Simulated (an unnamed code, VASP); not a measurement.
# GeSe: VASP beside the unnamed code

File INCAR:

```
SYSTEM = GeSe
PREC     = Accurate       ! precision mode
ENCUT    = 520            ! plane-wave cutoff, eV
EDIFF    = 1E-6           ! SCF threshold, eV
ISMEAR   = 0              ! smearing method
SIGMA    = 0.03           ! smearing width, eV
LREAL    = .FALSE.        ! projectors in reciprocal space
LASPH    = .TRUE.         ! aspherical terms in the spheres
NELM     = 100            ! most SCF steps
ALGO     = Fast           ! electronic algorithm
ISIF     = 2              ! what is computed and relaxed
LWAVE    = .FALSE.        ! write WAVECAR
LCHARG   = .TRUE.         ! write CHGCAR
GGA      = PE             ! functional
IVDW     = 12             ! dispersion correction
LELF     = .TRUE.         ! ELF
LVHAR    = .TRUE.       
NBANDS   = 17             ! bands
```

Contents of KPOINTS:

```
regular mesh
0
G
  10 10 10
  0 0 0
```

POSCAR

```
GeSe
1.0
    0.0000000000      2.7925484023      2.7925484023
    2.7925484023      0.0000000000      2.7925484023
    2.7925484023      2.7925484023      0.0000000000
Ge Se
1 1
Direct
    0.0000000000      0.0000000000      0.0000000000
    0.5000000000      0.5000000000      0.5000000000
```

Input for the unnamed code:

```yaml
crystal:
  lattice:
    - [0.0, 2.792548401, 2.792548401]
    - [2.792548401, 0.0, 2.792548401]
    - [2.792548401, 2.792548401, 0.0]
  atoms:
    - { symbol: Ge, position: [0.0, 0.0, 0.0] }
    - { symbol: Se, position: [0.5, 0.5, 0.5] }
basis:
  ecutwfc: 420
kpoints:
  mp_grid: { grid: [10, 10, 10] }
hamiltonian:
  xc: pbe
  pseudopotentials: { kind: paw, paw: { folder: soft_1 } }
  dispersion: d3bj
scf:
  occupations: { method: gaussian, width: 0.03 }
output:
  forces: true
  stress: true
  eigenvalues: true
  write_density: true
  write_potential: true
  elf: true
  volumetric_format: npy
```

Measurements of this composition are mostly on another form, of space group No. 62.

Alike in both runs: task single point; functional PBE; dispersion D3(BJ); k mesh 10 × 10 × 10; occupations gaussian, width 0.03 eV; no spin polarisation.

|  | VASP | unnamed code |
| --- | --- | --- |
| version | VASP 6.6.1 | unnamed code |
| potentials or method | VASP PAW PBE potentials, release 64 (Ge_d, Se) | scalar-relativistic, plane waves, PAW |
| plane-wave cutoff (eV) | 520 | 420 |
| valence electrons in the cell | 20 | 30 |

The unnamed code gave:

```
gap on the k mesh at the Fermi level (eV) : 0.19
least direct gap on the mesh (eV)         : 0.19
pressure (GPa)                            : 0.0
```

Task: Estimate VASP's values.

Result: gap on the k mesh at the Fermi level (eV): 0.20; least direct gap on the mesh (eV): 0.20; pressure (GPa): -0.1.

The two sets of potentials don't hold the same shells in valence.

A k mesh can miss the band edges.
